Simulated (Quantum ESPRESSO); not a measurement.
# GaN (P6_3mc) in Quantum ESPRESSO: a series of runs, part 3 of 3

Quantum ESPRESSO 7.5.

**4. Berry-phase polarisation, PBE (atoms moved at random, drawn with an rms of 0.15 Å)**

pw.in reads:

```
&CONTROL
  calculation = 'scf'
  prefix = 'pwscf'
  outdir = './tmp'
  pseudo_dir = './pseudo'
  tprnfor = .true.
  tstress = .true.
  disk_io = 'low'
/
&SYSTEM
  ibrav = 0
  celldm(1) = 8
  nat = 4
  ntyp = 2
  ecutwfc = 84
  nbnd = 26
  occupations = 'smearing'
  smearing = 'fd'
  degauss = 0.00367493
/
&ELECTRONS
  conv_thr = 8d-10
  electron_maxstep = 120
  mixing_beta = 0.5
/
ATOMIC_SPECIES
Ga    69.7230 Ga.upf
N     14.0070 N.upf
CELL_PARAMETERS alat
  0.7511661345387   0.0000000000000   0.0000000000000
 -0.3755830672694   0.6505289549650   0.0000000000000
  0.0000000000000   0.0000000000000   1.2202906449771
ATOMIC_POSITIONS crystal
Ga     0.6157190000    0.3195570000    0.4992660000
Ga     0.3093180000    0.6393500000    0.0019970000
N      0.7070620000    0.3708570000    0.8696760000
N      0.3290700000    0.6949230000    0.3674490000
K_POINTS automatic
7 7 4 0 0 0
```

scf2.in reads:

```
&CONTROL
  calculation = 'scf'
  prefix = 'pwscf'
  outdir = './tmp'
  pseudo_dir = './pseudo'
  tprnfor = .true.
  tstress = .true.
  disk_io = 'low'
/
&SYSTEM
  ibrav = 0
  celldm(1) = 8
  nat = 4
  ntyp = 2
  ecutwfc = 84
  nbnd = 26
  occupations = 'fixed'
/
&ELECTRONS
  conv_thr = 1d-11
  electron_maxstep = 120
  mixing_beta = 0.5
  startingpot = 'file'
  startingwfc = 'file'
/
ATOMIC_SPECIES
Ga    69.7230 Ga.upf
N     14.0070 N.upf
CELL_PARAMETERS alat
  0.7511661345387   0.0000000000000   0.0000000000000
 -0.3755830672694   0.6505289549650   0.0000000000000
  0.0000000000000   0.0000000000000   1.2202906449771
ATOMIC_POSITIONS crystal
Ga     0.6157190000    0.3195570000    0.4992660000
Ga     0.3093180000    0.6393500000    0.0019970000
N      0.7070620000    0.3708570000    0.8696760000
N      0.3290700000    0.6949230000    0.3674490000
K_POINTS automatic
7 7 4 0 0 0
```

berry1.in reads:

```
&CONTROL
  calculation = 'nscf'
  prefix = 'pwscf'
  outdir = './tmp'
  pseudo_dir = './pseudo'
  disk_io = 'low'
  lberry = .true.
  gdir = 1
  nppstr = 14
/
&SYSTEM
  ibrav = 0
  celldm(1) = 8
  nat = 4
  ntyp = 2
  ecutwfc = 84
  occupations = 'fixed'
  nosym = .true.
/
&ELECTRONS
  conv_thr = 1d-09
  electron_maxstep = 120
  mixing_beta = 0.5
  diago_david_ndim = 4
  startingwfc = 'random'
/
ATOMIC_SPECIES
Ga    69.7230 Ga.upf
N     14.0070 N.upf
CELL_PARAMETERS alat
  0.7511661345387   0.0000000000000   0.0000000000000
 -0.3755830672694   0.6505289549650   0.0000000000000
  0.0000000000000   0.0000000000000   1.2202906449771
ATOMIC_POSITIONS crystal
Ga     0.6157190000    0.3195570000    0.4992660000
Ga     0.3093180000    0.6393500000    0.0019970000
N      0.7070620000    0.3708570000    0.8696760000
N      0.3290700000    0.6949230000    0.3674490000
K_POINTS automatic
14 7 4 0 0 0
```

berry2.in reads:

```
&CONTROL
  calculation = 'nscf'
  prefix = 'pwscf'
  outdir = './tmp'
  pseudo_dir = './pseudo'
  disk_io = 'low'
  lberry = .true.
  gdir = 2
  nppstr = 14
/
&SYSTEM
  ibrav = 0
  celldm(1) = 8
  nat = 4
  ntyp = 2
  ecutwfc = 84
  occupations = 'fixed'
  nosym = .true.
/
&ELECTRONS
  conv_thr = 1d-09
  electron_maxstep = 120
  mixing_beta = 0.5
  diago_david_ndim = 4
  startingwfc = 'random'
/
ATOMIC_SPECIES
Ga    69.7230 Ga.upf
N     14.0070 N.upf
CELL_PARAMETERS alat
  0.7511661345387   0.0000000000000   0.0000000000000
 -0.3755830672694   0.6505289549650   0.0000000000000
  0.0000000000000   0.0000000000000   1.2202906449771
ATOMIC_POSITIONS crystal
Ga     0.6157190000    0.3195570000    0.4992660000
Ga     0.3093180000    0.6393500000    0.0019970000
N      0.7070620000    0.3708570000    0.8696760000
N      0.3290700000    0.6949230000    0.3674490000
K_POINTS automatic
7 14 4 0 0 0
```

berry3.in reads:

```
&CONTROL
  calculation = 'nscf'
  prefix = 'pwscf'
  outdir = './tmp'
  pseudo_dir = './pseudo'
  disk_io = 'low'
  lberry = .true.
  gdir = 3
  nppstr = 8
/
&SYSTEM
  ibrav = 0
  celldm(1) = 8
  nat = 4
  ntyp = 2
  ecutwfc = 84
  occupations = 'fixed'
  nosym = .true.
/
&ELECTRONS
  conv_thr = 1d-09
  electron_maxstep = 120
  mixing_beta = 0.5
  diago_david_ndim = 4
  startingwfc = 'random'
/
ATOMIC_SPECIES
Ga    69.7230 Ga.upf
N     14.0070 N.upf
CELL_PARAMETERS alat
  0.7511661345387   0.0000000000000   0.0000000000000
 -0.3755830672694   0.6505289549650   0.0000000000000
  0.0000000000000   0.0000000000000   1.2202906449771
ATOMIC_POSITIONS crystal
Ga     0.6157190000    0.3195570000    0.4992660000
Ga     0.3093180000    0.6393500000    0.0019970000
N      0.7070620000    0.3708570000    0.8696760000
N      0.3290700000    0.6949230000    0.3674490000
K_POINTS automatic
7 7 8 0 0 0
```

Potentials or basis: PseudoDojo 0.4.1 SR PBE standard.

Run with:

```console
OMP_NUM_THREADS=1 pw.x -in pw.in > pw.out
OMP_NUM_THREADS=1 pw.x -in scf2.in > scf2.out
OMP_NUM_THREADS=1 pw.x -in berry1.in > berry1.out
OMP_NUM_THREADS=1 pw.x -in berry2.in > berry2.out
OMP_NUM_THREADS=1 pw.x -in berry3.in > berry3.out
```

pw.out:

```text
This program is part of the open-source Quantum ESPRESSO suite
     for quantum simulation of materials; please cite
[... 6 lines left out ...]
     --------------------
     sticks:   dense  smooth     PW     G-vecs:    dense   smooth      PW
     Sum         847     847    241                31863    31863    4927

     Using Slab Decomposition

     bravais-lattice index     =            0
     lattice parameter (alat)  =       8.0000  a.u.
     unit-cell volume          =     305.3064 (a.u.)^3
     number of atoms/cell      =            4
     number of atomic types    =            2
     number of electrons       =        36.00
     number of Kohn-Sham states=           26
     kinetic-energy cutoff     =      84.0000  Ry
     charge density cutoff     =     336.0000  Ry
     scf convergence threshold =      8.0E-10
     mixing beta               =       0.5000
     number of iterations used =            8  plain     mixing
     Exchange-correlation= PBE
                           (   1   4   3   4   0   0   0)

     celldm(1)=   8.000000  celldm(2)=   0.000000  celldm(3)=   0.000000
     celldm(4)=   0.000000  celldm(5)=   0.000000  celldm(6)=   0.000000

     crystal axes: (cart. coord. in units of alat)
               a(1) = (   0.751166   0.000000   0.000000 )
               a(2) = (  -0.375583   0.650529   0.000000 )
               a(3) = (   0.000000   0.000000   1.220291 )

     reciprocal axes: (cart. coord. in units 2 pi/alat)
               b(1) = (  1.331263  0.768605 -0.000000 )
               b(2) = (  0.000000  1.537211  0.000000 )
               b(3) = (  0.000000 -0.000000  0.819477 )

     PseudoPot. # 1 for Ga read from file:
     Ga.upf
     Pseudo is Norm-conserving + core correction, Zval = 13.0
     Generated using ONCVPSP code by D. R. Hamann
     Using radial grid of 1902 points,  6 beta functions with:
                l(1) =   0
                l(2) =   0
                l(3) =   1
                l(4) =   1
                l(5) =   2
                l(6) =   2

     PseudoPot. # 2 for N  read from file:
     N.upf
     Pseudo is Norm-conserving + core correction, Zval =  5.0
     Generated using ONCVPSP code by D. R. Hamann
     Using radial grid of 1058 points,  4 beta functions with:
                l(1) =   0
                l(2) =   0
                l(3) =   1
                l(4) =   1

     atomic species   valence    mass     pseudopotential
     Ga               13.00    69.72300     Ga( 1.00)
     N                 5.00    14.00700     N ( 1.00)

     No symmetry found

   Cartesian axes

     site n.     atom                  positions (alat units)
         1        Ga     tau(   1) = (   0.3424871   0.2078811   0.6092496  )
         2        Ga     tau(   2) = (  -0.0077798   0.4159157   0.0024369  )
         3        N      tau(   3) = (   0.3918334   0.2412532   1.0612575  )
         4        N      tau(   4) = (  -0.0138151   0.4520675   0.4483946  )

     number of k points=    99  Fermi-Dirac smearing, width (Ry)=  0.0037
                       cart. coord. in units 2pi/alat
        k(    1) = (   0.0000000   0.0000000   0.0000000), wk =   0.0102041
        k(    2) = (   0.0000000   0.0000000   0.2048692), wk =   0.0204082
        k(    3) = (   0.0000000   0.0000000  -0.4097385), wk =   0.0102041
        k(    4) = (   0.0000000   0.2196015   0.0000000), wk =   0.0204082
        k(    5) = (   0.0000000   0.2196015   0.2048692), wk =   0.0204082
        k(    6) = (   0.0000000   0.2196015  -0.4097385), wk =   0.0204082
[... 91 lines left out ...]
        k(   98) = (  -0.3803610   0.6588045   0.4097385), wk =   0.0204082
        k(   99) = (   0.7607220   0.0000000  -0.4097385), wk =   0.0204082

     Dense  grid:    31863 G-vectors     FFT dimensions: (  36,  36,  60)

     Initial potential from superposition of free atoms

     starting charge      35.9946, renormalised to      36.0000
     Starting wfcs are   26 randomized atomic wfcs

     Self-consistent Calculation

     iteration #  1     ecut=    84.00 Ry     beta= 0.50
     Davidson diagonalization with overlap
     ethr =  1.00E-02,  avg # of iterations =  4.3

     total energy              =    -347.13238114 Ry
     estimated scf accuracy    <       1.08141634 Ry
[... 8 lines left out ...]
     iteration #  3     ecut=    84.00 Ry     beta= 0.50
     Davidson diagonalization with overlap
     ethr =  5.64E-04,  avg # of iterations =  2.1

     negative rho (up, down):  2.681E-07 0.000E+00

     total energy              =    -347.48753468 Ry
     estimated scf accuracy    <       0.00707888 Ry

     iteration #  4     ecut=    84.00 Ry     beta= 0.50
     Davidson diagonalization with overlap
     ethr =  1.97E-05,  avg # of iterations =  5.1
[... 39 lines left out ...]
     iteration # 10     ecut=    84.00 Ry     beta= 0.50
     Davidson diagonalization with overlap
     ethr =  1.71E-10,  avg # of iterations =  2.0

     End of self-consistent calculation

          k = 0.0000 0.0000 0.0000 (  3995 PWs)   bands (ev):

    -5.3398  -4.4183  -2.9050  -2.8530  -2.7594  -2.7528  -2.6791  -2.5942
    -2.5665  -2.4839  -2.4579  -1.1192   3.5782   9.5575   9.7048  10.6073
    10.8722  11.0292  12.7871  15.1730  19.8063  20.5342  21.0450  21.7213
    22.5950  23.3640
[... 374 lines left out ...]
    -4.7543  -4.3487  -2.8457  -2.7809  -2.7037  -2.6774  -2.6217  -2.5685
    -2.5431  -2.4915  -2.2600  -1.1912   4.9607   7.1723   7.8768   8.7311
     9.6830  10.0978  15.5646  17.2596  17.8585  18.6953  20.4524  21.3943
    22.1905  23.4583

          k = 0.1902-0.3294-0.2049 (  3971 PWs)   bands (ev):

    -4.7371  -4.3603  -2.8260  -2.7712  -2.7190  -2.6817  -2.6045  -2.5735
    -2.5393  -2.5041  -2.2948  -1.1975   5.1755   6.9577   7.8151   8.7164
     9.6868  10.1691  15.5772  17.2646  17.8673  18.5899  20.8779  21.2255
    22.1684  23.3482
[... 73 lines left out ...]
    -4.4987  -4.2863  -2.8117  -2.7679  -2.6912  -2.6308  -2.5842  -2.5594
    -2.5306  -2.4769  -1.6633  -0.7458   4.5378   5.9691   7.3921   7.7434
     8.8666   9.6933  15.8322  17.0458  17.9811  18.8402  20.1103  21.3651
    22.3229  23.6822

          k = 0.1902-0.5490-0.2049 (  3973 PWs)   bands (ev):

    -4.4768  -4.3031  -2.7941  -2.7542  -2.6854  -2.6637  -2.5900  -2.5525
    -2.5174  -2.4869  -1.6853  -0.7722   4.8612   5.7632   7.1171   7.8224
     9.0682   9.5586  15.9820  16.9396  17.8810  18.9544  20.4592  21.0065
    22.1113  24.2265
[... 24 lines left out ...]
    -4.4813  -4.2714  -2.8026  -2.7598  -2.6773  -2.6580  -2.6145  -2.5526
    -2.5126  -2.4810  -1.6750  -0.7461   4.6371   5.8530   6.9460   8.0715
     9.0895   9.5716  15.9120  16.9745  17.8340  18.8887  20.3425  21.0505
    22.3159  24.3281

          k =-0.3804-0.4392-0.2049 (  3973 PWs)   bands (ev):

    -4.4692  -4.3112  -2.7838  -2.7408  -2.7022  -2.6476  -2.5895  -2.5552
    -2.5152  -2.4832  -1.6828  -0.7985   4.9743   5.5996   7.1736   7.7731
     9.0838   9.5155  15.9769  17.0804  17.9667  19.1623  20.2137  20.9823
    22.2171  24.0475

          k = 0.5705-0.1098-0.2049 (  3973 PWs)   bands (ev):

    -4.4766  -4.2730  -2.8033  -2.7502  -2.7061  -2.6395  -2.5907  -2.5619
    -2.5086  -2.4742  -1.6779  -0.7467   4.5457   5.8408   7.0005   8.0588
     9.0860   9.6058  15.8361  17.2151  17.7610  18.7915  20.3581  20.8812
    22.6538  24.3832
[... 136 lines left out ...]
    -4.3626  -4.2607  -2.8027  -2.7287  -2.6744  -2.6205  -2.5900  -2.5476
    -2.5322  -2.4962  -1.0222  -0.5505   4.5106   5.4061   6.2414   7.8542
     8.0926   9.0790  16.3556  17.4491  18.5706  18.7852  19.8924  20.4607
    23.0930  24.5614

          k = 0.3804-0.6588-0.2049 (  3959 PWs)   bands (ev):

    -4.3511  -4.2734  -2.7948  -2.7199  -2.6749  -2.6396  -2.5721  -2.5489
    -2.5316  -2.5029  -1.0211  -0.5734   4.6759   5.2014   6.3817   7.7420
     8.0677   9.1108  16.3615  17.5176  18.4728  18.7834  20.0893  20.3662
    23.0397  24.7009
[... 24 lines left out ...]
    -4.3236  -4.2544  -2.7733  -2.7392  -2.6852  -2.6406  -2.5945  -2.5368
    -2.5295  -2.4957  -0.8488  -0.7542   4.3562   4.8534   6.7644   7.2038
     9.1253   9.3409  16.7117  17.1203  18.1167  18.6044  19.7763  20.0358
    23.8168  24.3907

     the Fermi energy is    11.9180 ev

!    total energy              =    -347.48825617 Ry
     estimated scf accuracy    <          7.3E-10 Ry
     smearing contrib. (-TS)   =      -0.00000000 Ry
     internal energy E=F+TS    =    -347.48825617 Ry

     The total energy is F=E-TS. E is the sum of the following terms:
     one-electron contribution =    -104.85308806 Ry
     hartree contribution      =      87.36653527 Ry
     xc contribution           =     -96.32284806 Ry
     ewald contribution        =    -233.67885533 Ry

     convergence has been achieved in  10 iterations

     Forces acting on atoms (cartesian axes, Ry/au):

     atom    1 type  1   force =     0.03102087    0.06078378    0.00145939
     atom    2 type  1   force =     0.07426136    0.06952258   -0.01031805
     atom    3 type  2   force =    -0.08899928   -0.06966881   -0.01186525
     atom    4 type  2   force =    -0.01628296   -0.06063755    0.02072391

     Total force =     0.180002     Total SCF correction =     0.000019

     Computing stress (Cartesian axis) and pressure

          total   stress  (Ry/bohr**3)                   (kbar)     P=      105.13
   0.00072036   0.00019999   0.00032776          105.97       29.42       48.22
   0.00019999   0.00057033   0.00039984           29.42       83.90       58.82
   0.00032776   0.00039984   0.00085325           48.22       58.82      125.52

=------------------------------------------------------------------------------=
   JOB DONE.
=------------------------------------------------------------------------------=
```

What came out:

```yaml
Free_energy: -4727.8186 eV
Pressure: 10.5 GPa
Largest_force: 2.922 eV/Å
Band_gap_on_the_k_mesh: 1.76 eV, direct
```

Forces on the atoms (eV/Å):
```
Ga   0.798  1.563  0.037
Ga   1.909  1.787 -0.265
N   -2.288 -1.791 -0.305
N   -0.419 -1.559  0.533
```

Stress tensor (GPa, compression positive):
```
10.60  2.94  4.82
 2.94  8.39  5.88
 4.82  5.88 12.55
```

Levels at points of the mesh, in eV from the valence-band top:
```csv
k point,band 16,band 17,band 18,band 19,band 20,band 21
"(0.00, 0.00, 0.00)",-0.42,-0.16,0.00,1.76,4.14,8.78
"(0.00, 0.00, -0.50)",-1.14,-0.46,-0.26,4.05,4.11,8.15
```

Berry-phase polarisation along the lattice vectors (C/m²): 0.794, -0.319, -2.232; quanta: 1.126, 1.126, 1.829

Berry phases in units of 2π:
| direction | ionic | electronic | their sum is defined modulo |
| --- | --- | --- | --- |
| a1 | 0.206 | 0.499 | 1 |
| a2 | -0.205 | -0.078 | 1 |
| a3 | -0.298 | -0.922 | 1 |

**5. The runs side by side**

| task | level | potentials or basis | spin | cell | k mesh | k mesh for the Wannier functions | k points per string | gap on the mesh (eV) | pressure (GPa) | largest force (eV/Å) |
| --- | --- | --- | --- | --- | --- | --- | --- | --- | --- | --- |
| phonons | PBEsol | PseudoDojo 0.4.1 SR PBEsol standard | off | relaxed | 8 × 8 × 4, shifted | - | - | - | 0.0 | - |
| Wannier functions | PBEsol | PseudoDojo 0.4 FR PBEsol standard | SOC, no magnetisation | as given | 8 × 8 × 4 | 5 × 5 × 2 | - | 1.95 | 1.3 | 0.13 |
| Berry-phase polarisation | PBE | PseudoDojo 0.4.1 SR PBE standard | off | atoms moved at random, drawn with an rms of 0.15 Å | 7 × 7 × 4 | - | 14 × 14 × 8 | 1.76 | 10.5 | 2.92 |

Alike in all rows: cutoff (eV) 1143; smearing fermi-dirac 0.05 eV.

Caveats: the Wannier minimisation didn't converge (some runs).

Absolute energies hang on the potentials; compare differences alone.

**6. How close it comes**

Step 3. A measured gap of GaN is 3.503 eV (direct; quoted in “Studying electronic properties in GaN without electrical contacts using γ-γ vs e−-γ Perturbed Angular Correlations”, 2019, pmc:6823545); the calculated 1.95 eV misses it by -1.56 eV. The value is that of PBEsol, without temperature or zero-point motion. Semilocal functionals fall short of measured gaps as a rule.
